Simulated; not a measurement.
**Does relaxation matter for the field gradients of Si3N4 with vanadium replacing Si?**

Start: a supercell of Si3N4 (space group P6_3/m) built from an entry of the Crystallography Open Database (COD; perhaps a calculated or model structure), with all atoms left at the host's positions.

```cif
data_VSi17N24
_symmetry_space_group_name_H-M 'Pm'
_symmetry_Int_Tables_number 6
_cell_length_a 7.6044
_cell_length_b 8.7189
_cell_length_c 7.6044
_cell_angle_alpha 90.000
_cell_angle_beta 120.000
_cell_angle_gamma 90.000
loop_
_atom_site_label
_atom_site_type_symbol
_atom_site_symmetry_multiplicity
_atom_site_Wyckoff_symbol
_atom_site_fract_x
_atom_site_fract_y
_atom_site_fract_z
V V 1 b 0.4061 0.5000 0.2315
Si2 Si 2 c 0.4061 0.1667 0.2315
Si4 Si 2 c 0.1746 0.3333 0.4061
Si5 Si 1 a 0.1746 0.0000 0.4061
Si7 Si 1 b 0.7685 0.5000 0.1746
Si8 Si 2 c 0.7685 0.1667 0.1746
Si10 Si 2 c 0.5939 0.3333 0.7685
Si11 Si 1 a 0.5939 0.0000 0.7685
Si13 Si 1 b 0.8254 0.5000 0.5939
Si14 Si 2 c 0.8254 0.1667 0.5939
Si16 Si 2 c 0.2315 0.3333 0.8254
Si17 Si 1 a 0.2315 0.0000 0.8254
N19 N 1 b 0.2997 0.5000 0.9695
N20 N 2 c 0.2997 0.1667 0.9695
N22 N 2 c 0.3302 0.3333 0.2997
N23 N 1 a 0.3302 0.0000 0.2997
N25 N 1 b 0.0305 0.5000 0.3302
N26 N 2 c 0.0305 0.1667 0.3302
N28 N 2 c 0.7003 0.3333 0.0305
N29 N 1 a 0.7003 0.0000 0.0305
N31 N 1 b 0.6698 0.5000 0.7003
N32 N 2 c 0.6698 0.1667 0.7003
N34 N 2 c 0.9695 0.3333 0.6698
N35 N 1 a 0.9695 0.0000 0.6698
N37 N 1 b 0.6667 0.5000 0.3333
N38 N 2 c 0.6667 0.1667 0.3333
N40 N 2 c 0.3333 0.3333 0.6667
N41 N 1 a 0.3333 0.0000 0.6667
```

One atom of each set is listed; the run and its k-mesh use a cell of 42 atoms with edges of 7.60, 7.60, 8.72 Å.

Level of theory: DFT, PBE, plane waves and PAW, scalar-relativistic, 420 eV cutoff, Γ-centred 3×3×2 k-points, Fermi–Dirac smearing 0.01 eV, cell charge +1.

The largest force at the start is 1.9 eV/Å. Relaxing the ions at fixed cell moves them by 0.087 Å at most (atom 24, N) and 0.033 Å rms.

| site | moved (Å) | first shell before | first shell after | V_zz before (10²¹ V/m²) | η before |
| --- | --- | --- | --- | --- | --- |
| V | 0.063 | 4 N at 1.73–1.74 Å | 4 N at 1.79–1.80 Å | 4.31 | 0.49 |
| Si2 | 0.043 | 4 N at 1.73–1.74 Å | 4 N at 1.72–1.74 Å | 1.19 | 0.93 |
| Si4 | 0.059 | 4 N at 1.73–1.74 Å | 4 N at 1.72–1.75 Å | 1.79 | 0.16 |
| Si7 | 0.058 | 4 N at 1.73–1.74 Å | 4 N at 1.72–1.75 Å | -0.68 | 0.54 |
| Si10 | 0.016 | 4 N at 1.73–1.74 Å | 4 N at 1.73–1.74 Å | 0.95 | 0.28 |
| Si17 | 0.004 | 4 N at 1.73–1.74 Å | 4 N at 1.73–1.74 Å | 0.95 | 0.83 |
| N22 | 0.087 | 2 Si at 1.74 Å, 1 V at 1.74 Å | 2 Si at 1.74–1.75 Å, 1 V at 1.79 Å | -2.19 | 0.89 |
| N23 | 0.009 | 3 Si at 1.74 Å | 3 Si at 1.72–1.74 Å | -5.10 | 0.18 |
| N25 | 0.032 | 3 Si at 1.74 Å | 3 Si at 1.73 Å | -4.91 | 0.04 |
| N37 | 0.057 | 1 V at 1.73 Å, 2 Si at 1.73 Å | 2 Si at 1.75 Å, 1 V at 1.80 Å | -1.96 | 0.81 |

(1) What are V_zz and η after the relaxation?

## Answers

(1) 

```json
{"site": "V", "V_zz after": "4.51", "η after": "0.38", "change of V_zz": "+0.20"}
{"site": "Si2", "V_zz after": "-1.57", "η after": "0.83", "change of V_zz": "–"}
{"site": "Si4", "V_zz after": "2.52", "η after": "0.30", "change of V_zz": "+0.73"}
{"site": "Si7", "V_zz after": "-1.01", "η after": "0.51", "change of V_zz": "-0.33"}
{"site": "Si10", "V_zz after": "0.83", "η after": "0.59", "change of V_zz": "-0.12"}
{"site": "Si17", "V_zz after": "-0.91", "η after": "0.98", "change of V_zz": "–"}
{"site": "N22", "V_zz after": "-1.97", "η after": "0.91", "change of V_zz": "+0.22"}
{"site": "N23", "V_zz after": "-4.76", "η after": "0.11", "change of V_zz": "+0.34"}
{"site": "N25", "V_zz after": "-4.70", "η after": "0.18", "change of V_zz": "+0.21"}
{"site": "N37", "V_zz after": "-2.12", "η after": "0.53", "change of V_zz": "-0.16"}
```

The largest change of V_zz along a kept axis is on Si4, from 1.79 to 2.52. The whole tensor moves most on V, by 2.03 along its most changed direction. In per cent, |V_zz| changes by +5 on V, -13 to +48 on Si, -10 to +8 on N (all sites that start above 0.5, bar those whose gradient vanishes or changes sign or whose main axis turns by over 40°). Where |V_zz| stays above 0.1 and the axes keep their order, η moves most on Si10, from 0.28 to 0.59. On N23, V, Si7 V_xx and V_yy change places (or their axes turn by over 50°), so the two values of η hide a larger change. On Si2, Si17 the largest principal value lies along another axis in the second run, so the two V_zz can't be compared directly. The table leaves out 18 of the 28 sites, with |V_zz| up to 5.04; their tensors move by 0.69 at most along any direction. The statements above cover all sites.

The defect repeats with the cell of 42 atoms, so it feels its images: sites between two images don't show the values beside a lone defect, and zeros or small values of η there can come from the images' arrangement. N and Si carry a gradient in the pure host already, so the values there aren't the defect's effect alone. A uniform background compensates the cell's charge.
Before: The cell keeps the host's lattice, where the PBE pressure is 10 GPa (in a charged cell this depends on the convention for the mean potential). The neighbours have not yet relaxed around the defect (largest force 1.9 eV/Å), so a real crystal will differ.
After: The relaxation keeps the site symmetry m of the start, so the impurity can move only within its mirror plane; a start off the site could end lower. The cell keeps the host's lattice, where the PBE pressure is 9 GPa (in a charged cell this depends on the convention for the mean potential).

Of two timed runs behind this (inputs of 42 atoms), the shorter took 2.1 min of wall time and the longer 6.3 min, on one thread of Arm Neoverse V2. Launch command: `dft run input.yaml --threads 1 --pin off --max-ram 3072MiB --backend cpu --events-out ev --progress --plain --runs-dir out`. The machines were shared, so the times are rough. The program was a development build.
